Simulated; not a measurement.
## CdSe: the effect of functional

The system is CdSe.

```
Cd Se
1.0
     0.00000    2.81529    2.81529
     2.81529    0.00000    2.81529
     2.81529    2.81529    0.00000
Cd Se
1 1
Direct
  0.00000 0.00000 0.00000
  0.50000 0.50000 0.50000
```

Measurements of this composition are mostly on another form, of space group No. 186.

The cell isn't the ideal one: volume scaled by 0.94.

Alike in all runs:

```yaml
Program: an electronic-structure code
Task: single point
Potentials_or_basis: all-electron LAPW, scalar-relativistic
Cutoff: 230 eV (chosen from the basis error)
Basis_error_allowed: 0.001 eV/atom
k_mesh: 8 × 8 × 8
Occupations: fermi-dirac, width 0.05 eV
Spin: no spin polarisation
```

```csv
functional,pressure (GPa)
LDA,?
PBEsol,-0.1
r2SCAN,2.2
```

What does the run with functional LDA give?

Pressure -2.5 GPa.

Wall times with 2 atoms in the input: PBEsol single point, 8.2 s; LDA single point, 8.9 s; r2SCAN single point, 11 s. They ran on one thread of Arm Neoverse V1. Each time covers all that its run computed. The hosts were shared with other jobs. The program was a development build.
